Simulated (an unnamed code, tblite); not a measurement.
LaSF: GFN1-xTB, run from Python

These are simulated results from tblite 0.8.0, not measurements. The cell began as a measured structure and was relaxed with r2SCAN in plane waves (unnamed code). All runs are without spin polarisation.

The symmetry is P4/nmm (No. 129, tetragonal); conventional cell a = 4.054 Å, c = 6.972 Å, 19.10 Å³ an atom. La is surrounded by 4 F at 2.58 Å and 5 S at 2.94–2.98 Å; S is surrounded by 5 La at 2.94–2.98 Å; F is surrounded by 4 La at 2.58 Å.

tblite solves periodic systems at the zone centre alone, so the script builds a cluster of 2×2×2 conventional cells (48 atoms), which folds in a coarse mesh of k points.

Input script:

```python
import json
from ase import Atoms
from ase.build import make_supercell
from ase.units import Bohr, GPa, Hartree
from tblite.interface import Calculator

atoms = Atoms(['La', 'La', 'S', 'S', 'F', 'F'],
              cell=[[4.0541824, 0.0, 0.0], [0.0, 4.0541824, 0.0], [0.0, 0.0, 6.97158558]],
              scaled_positions=[[0.5, 0.0, 0.229928592], [0.0, 0.5, 0.770071408], [0.5, 0.0, 0.651636771], [0.0, 0.5, 0.348363229], [0.0, 0.0, 0.0], [0.5, 0.5, 0.0]],
              pbc=True)
cluster = make_supercell(atoms, [[2, 0, 0], [0, 2, 0], [0, 0, 2]])
calc = Calculator('GFN1-xTB', cluster.numbers, cluster.positions / Bohr, lattice=cluster.cell[:] / Bohr, periodic=cluster.pbc)
calc.set('temperature', 0.02 / Hartree)
calc.set('max-iter', 150)
res = calc.singlepoint()
levels = res.get('orbital-energies') * Hartree
nv = round(res.get('orbital-occupations').sum() / 2)
cells = len(cluster) // len(atoms)
out = {'energy_per_cell': res.get('energy') * Hartree / cells, 'homo': levels[nv - 1], 'lumo': levels[nv],
       'stress': (-res.get('virial') * Hartree / cluster.get_volume() / GPa).tolist(), 'charges': res.get('charges')[:len(atoms)].tolist(), 'electrons': 2 * nv / cells}
json.dump(out, open('results.json', 'w'))
for key, value in out.items():
    print(key, value)
```

Command: `python run.py`.

Output:

```
------------------------------------------------------------
  cycle        total energy    energy error   density error
------------------------------------------------------------
      1     -140.8807125132  -1.4055268E+02   1.0396134E+00
      2     -48.74848841578   9.2132224E+01   2.6669402E+00
      3     -150.8963296743  -1.0214784E+02   6.5529902E-01
      4     -153.0905627468  -2.1942331E+00   4.9701613E-01
      5     -129.1435054637   2.3947057E+01   1.0694812E+00
      6     -152.8845499298  -2.3741044E+01   4.2485046E-01
      7     -153.2830636570  -3.9851373E-01   3.8706389E-01
      8     -153.4007769578  -1.1771330E-01   3.7200134E-01
      9     -153.5676213625  -1.6684440E-01   3.6007207E-01
     10     -154.1753276317  -6.0770627E-01   3.1344601E-01
     11     -185.0121210685  -3.0836793E+01   1.9425658E+00
     12     -141.7899166894   4.3222204E+01   1.7323421E+00
     13     -132.6523864380   9.1375303E+00   1.6487024E+00
     14     -151.4504710170  -1.8798085E+01   1.6946539E+00
     15     -156.2651724643  -4.8147014E+00   1.7316357E+00
     16     -156.9438963254  -6.7872386E-01   1.7445512E+00
     17     -189.3255980351  -3.2381702E+01   1.6942516E+00
     18     -155.2387990177   3.4086799E+01   1.3333547E+00
     19     -172.3458395692  -1.7107041E+01   1.1106016E+00
     20     -154.0190608694   1.8326779E+01   3.1900014E-01
     21     -153.0666878842   9.5237299E-01   7.9449417E-01
     22     -146.5793516412   6.4873362E+00   9.5428532E-01
     23     -169.4421015101  -2.2862750E+01   7.5606152E-01
     24     -155.6852541103   1.3756847E+01   5.2781533E-01
     25     -149.0724541952   6.6127999E+00   1.2133202E+00
     26     -180.1977989968  -3.1125345E+01   1.6903934E+00
     27     -160.6657956383   1.9532003E+01   1.7368298E+00
     28     -148.9522092938   1.1713586E+01   1.5759889E+00
     29     -143.4070992242   5.5451101E+00   7.2329158E-01
     30     -159.3305939889  -1.5923495E+01   5.3255500E-01
     31     -153.9438501514   5.3867438E+00   3.2220471E-01
     32     -151.8559969954   2.0878532E+00   9.6677137E-01
     33     -150.6982292103   1.1577678E+00   8.5870791E-01
     34     -167.6478333816  -1.6949604E+01   1.0176447E+00
     35     -147.6236275108   2.0024206E+01   7.4753438E-01
     36     -164.7839513067  -1.7160324E+01   9.9247807E-01
     37     -184.2230891033  -1.9439138E+01   1.3265928E+00
     38     -182.3208948935   1.9021942E+00   1.2999211E+00
     39     -143.3507120980   3.8970183E+01   6.5969920E-01
     40     -147.8546496435  -4.5039375E+00   6.3680461E-01
     41     -153.9667681692  -6.1121185E+00   3.2069026E-01
     42     -153.2484118270   7.1835634E-01   1.2061663E+00
     43     -159.4228397468  -6.1744279E+00   1.0342144E+00
     44     -154.0834620971   5.3393776E+00   6.0222150E-01
     45     -153.9788751107   1.0458699E-01   3.1992268E-01
     46     -154.7445020016  -7.6562689E-01   2.6372383E-01
     47     -154.7291754411   1.5326560E-02   2.5351355E-01
     48     -154.3186969323   4.1047851E-01   3.2800052E-01
     49     -154.3607789804  -4.2082048E-02   2.9472293E-01
     50     -155.0112008678  -6.5042189E-01   2.4307534E-01
     51     -153.8611271941   1.1500737E+00   3.0585232E-01
     52     -153.5520210031   3.0910619E-01   2.8956398E-01
     53     -154.2639774083  -7.1195641E-01   2.5178293E-01
     54     -155.0264688818  -7.6249147E-01   2.6968299E-01
     55     -154.9131549842   1.1331390E-01   2.8794839E-01
     56     -154.9625361930  -4.9381209E-02   2.5366045E-01
     57     -155.0635709058  -1.0103471E-01   2.0130187E-01
     58     -154.9198512869   1.4371962E-01   1.9997628E-01
     59     -154.0987252790   8.2112601E-01   2.4931412E-01
     60     -155.5200939884  -1.4213687E+00   1.7945176E-01
     61     -155.9004474863  -3.8035350E-01   1.5645082E-01
     62     -155.6834514808   2.1699601E-01   1.8454092E-01
     63     -155.8647468090  -1.8129533E-01   1.5256635E-01
     64     -155.9353911353  -7.0644326E-02   1.4557061E-01
     65     -156.0888017253  -1.5341059E-01   1.1479595E-01
     66     -156.1312704848  -4.2468759E-02   1.0338572E-01
     67     -156.2073444573  -7.6073973E-02   9.8191319E-02
     68     -156.2616034068  -5.4258949E-02   8.4005752E-02
     69     -156.2957757393  -3.4172333E-02   7.5876918E-02
     70     -156.3305163442  -3.4740605E-02   6.4249905E-02
     71     -156.3669604352  -3.6444091E-02   4.9961055E-02
     72     -156.3753850846  -8.4246495E-03   4.4772385E-02
     73     -156.3849987207  -9.6136361E-03   3.8325273E-02
     74     -156.3919565728  -6.9578520E-03   3.2324977E-02
     75     -156.3973892005  -5.4326278E-03   2.8535717E-02
     76     -156.4038043959  -6.4151954E-03   2.2873341E-02
     77     -156.4091640727  -5.3596768E-03   1.8217162E-02
     78     -156.4128795590  -3.7154863E-03   1.4328101E-02
     79     -156.4134668132  -5.8725424E-04   1.3441240E-02
     80     -156.4146440684  -1.1772552E-03   1.1819483E-02
     81     -156.4151952236  -5.5115518E-04   1.1038259E-02
     82     -156.4157223825  -5.2715896E-04   1.0112851E-02
     83     -156.4162887474  -5.6636484E-04   9.0103677E-03
     84     -156.4168008772  -5.1212985E-04   7.7454206E-03
     85     -156.4172170981  -4.1622091E-04   6.2483785E-03
     86     -156.4174221714  -2.0507327E-04   5.2873648E-03
     87     -156.4176282809  -2.0610950E-04   4.2120347E-03
     88     -156.4177744846  -1.4620367E-04   3.2528911E-03
     89     -156.4178400806  -6.5596087E-05   2.7073025E-03
     90     -156.4179216125  -8.1531846E-05   1.9228723E-03
     91     -156.4179470214  -2.5408943E-05   1.5764759E-03
     92     -156.4179759579  -2.8936430E-05   1.1571595E-03
     93     -156.4179866144  -1.0656517E-05   9.1681287E-04
     94     -156.4179956221  -9.0077544E-06   7.0738224E-04
     95     -156.4180001338  -4.5116918E-06   5.2719550E-04
     96     -156.4180026140  -2.4802125E-06   4.1599915E-04
     97     -156.4180035744  -9.6036385E-07   3.3619556E-04
     98     -156.4180047351  -1.1606765E-06   2.5020001E-04
     99     -156.4180054255  -6.9041610E-07   1.7191193E-04
    100     -156.4180056635  -2.3796713E-07   1.4167306E-04
    101     -156.4180056713  -7.7958191E-09   1.3065177E-04
    102     -156.4180056622   9.0945491E-09   1.2060297E-04
    103     -156.4180058269  -1.6473959E-07   9.1565901E-05
    104     -156.4180059634  -1.3649185E-07   5.7211748E-05
    105     -156.4180059823  -1.8942870E-08   4.9463833E-05
    106     -156.4180059944  -1.2028266E-08   3.8108318E-05
    107     -156.4180060190  -2.4608141E-08   1.9764210E-05
------------------------------------------------------------

energy_per_cell -532.0438428680243
homo -12.885627576477372
lumo -12.885626767939844
stress [[6.102984154315347, -7.236807218730394e-06, -8.044336469809388e-06], [-7.236807218599661e-06, 6.102984150940328, 8.045298029096792e-06], [-8.044336469899961e-06, 8.045298029059319e-06, 2.658646430387831]]
charges [0.7501206633015897, 0.7500037195680246, -0.269094479319497, -0.2690990628399487, -0.48100354586339167, -0.4810037534487561]
electrons 32.0
```

The cycle table is in hartree for the whole cluster, and the lines after it are in eV (the energy for one cell). The printed stress is in GPa and positive in compression, and the pressure is its mean diagonal.

GFN1-xTB gives no gap at the points read. On the same cell, plane-wave PBE (unnamed code, 6×6×4 k points and the special points) gives a gap of 1.49 eV and r2SCAN a gap of 1.87 eV; on shared hosts these took about 9.3 and 22 core-seconds on the 6-atom cell. Spin-orbit coupling, left out in all these runs, can cut or reorder the gap by tenths of an eV, up to about 1 eV with Pb or Bi. This method closes a gap that PBE finds, a failure in kind.

The pressure on this cell is 5.0 GPa (positive in compression).

xTB was fitted mostly to molecules, and a small cluster samples few k points, so gaps, pressures and kinks along a curve can be far from a solid's.

The runs are scalar-relativistic, without spin-orbit coupling.
